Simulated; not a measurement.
**HfN: the effect of functional**

The system is HfN.

```
CELL_PARAMETERS angstrom
0.00000 2.43835 2.43835
2.43835 0.00000 2.43835
2.43835 2.43835 0.00000
ATOMIC_POSITIONS crystal
Hf 0.00000 0.00000 0.00000
N 0.25000 0.25000 0.25000
```

The cell comes from a database or a generator and needn't be the stable form of this composition.

The cell isn't the ideal one: volume scaled by 0.98.

Alike in all runs:

| Item | Value |
| --- | --- |
| Program | unnamed code |
| Task | single point |
| Potentials or basis | all-electron LAPW, scalar-relativistic |
| Cutoff | 398 eV (chosen from the basis error) |
| Basis error allowed | 0.001 eV/atom |
| k mesh | 9 × 9 × 9 |
| Occupations | fermi-dirac, width 0.05 eV |
| Spin | no spin polarisation |

| functional | pressure (GPa) |
| --- | --- |
| LDA | -5.9 |
| PBEsol | ? |
| r2SCAN | 1.8 |

Q: What does the run with functional PBEsol give?

A: Pressure -1.2 GPa.

Runs at the PBE level aren't shown here.

Wall time of the runs with 2 atoms in the input: LDA single point, 24 s; PBEsol single point, 27 s; r2SCAN single point, 36 s. They ran on one thread of Arm Neoverse V1. Each time covers all that its run computed. The hosts were shared, so the times are rough. The program was a development build.
